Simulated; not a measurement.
ZrW$_{2}$: zone-centre modes under pressure

ZrW$_{2}$, Fd-3m, a = 7.580 Å. The structure is a COD entry; whether it is the stable form wasn't checked. The program: PBEsol, PAW, 420 eV, Γ-centred 8×8×8 mesh on 6 atoms, Fermi-Dirac smearing 0.15 eV; no spin polarisation. Cell and atoms are relaxed at each pressure with the symmetry kept; optical modes at Γ by linear response, in cm⁻¹, matched by rank (the highest 3 distinct ones).

```
P (GPa) V (Å³/atom)     ω1     ω2     ω3
      0       18.146  201.8  205.8  265.0
      8       17.554  211.8  219.7  284.0
     25       16.542      ?      ?      ?
```

Task: Get each mode's Grüneisen parameter γ = −d ln ω/d ln V from the other rows and predict the missing frequencies.

Result: ln(V/V0) = 0.0000, -0.0332, -0.0925; a line through ln(ω/ω0) of the 2 known rows gives ω1: γ = 1.457, predicted 230.9, computed 229.2; ω2: γ = 1.969, predicted 246.9, computed 244.7; ω3: γ = 2.086, predicted 321.4, computed 318.6. The worst miss is 0.9 %, or 6 % of the shift under pressure, so a constant γ serves at that level. In a metal these frequencies hang on the mesh and smearing.

Spin–orbit coupling is left out, which can shift energies with elements as heavy as these.

Cost: 3 timed runs behind this (PBEsol phonon) took 98 s to 1.8 min of wall time each, on 2 threads (processor not recorded). The program was a development build.
